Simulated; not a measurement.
## Fe2Si: the effect of functional

The system is Fe2Si.

```
Fe Si
1.0
    -1.34748    1.34748    4.45257
     1.34748   -1.34748    4.45257
     1.34748    1.34748   -4.45257
Fe Si
2 1
Direct
  0.66037 0.66037 0.00000
  0.33963 0.33963 0.00000
  0.00000 0.00000 0.00000
```

The cell comes from a database or a generator and needn't be the stable form of this composition.

Alike in all runs:

```yaml
Program: an electronic-structure code
Task: band structure
Potentials_or_basis: all-electron LAPW, scalar-relativistic
Basis_error_allowed: 0.002 eV/atom
k_mesh: 14 × 14 × 14
Occupations: fermi-dirac, width 0.05 eV
Spin: collinear spin, ferromagnetic start
Starting_moments: "[3.0, 3.0, 0.0] μB"
```

Question: One run gave: pressure -15.5 GPa; moment 2.24 μB; largest force 0.06 eV/Å. Which functional did it use?
A. LDA
B. PBEsol
C. r2SCAN

Answer: A.

```csv
functional,cutoff,pressure (GPa),moment (μB),largest force (eV/Å)
PBEsol,283 eV (chosen from the basis error),-8.5,2.35,0.12
LDA,284 eV (chosen from the basis error),-15.5,2.24,0.06
r2SCAN,284 eV (chosen from the basis error),2.6,3.56,0.80
```

Wall times with 3 atoms in the input: LDA band structure, 40 s; PBEsol band structure, 41 s; r2SCAN band structure, 59 s. They ran on 4 threads of Arm Neoverse V2. The times give a sense of scale, and aren't a controlled comparison. The hosts were shared, so the times are rough. The program was a development build.
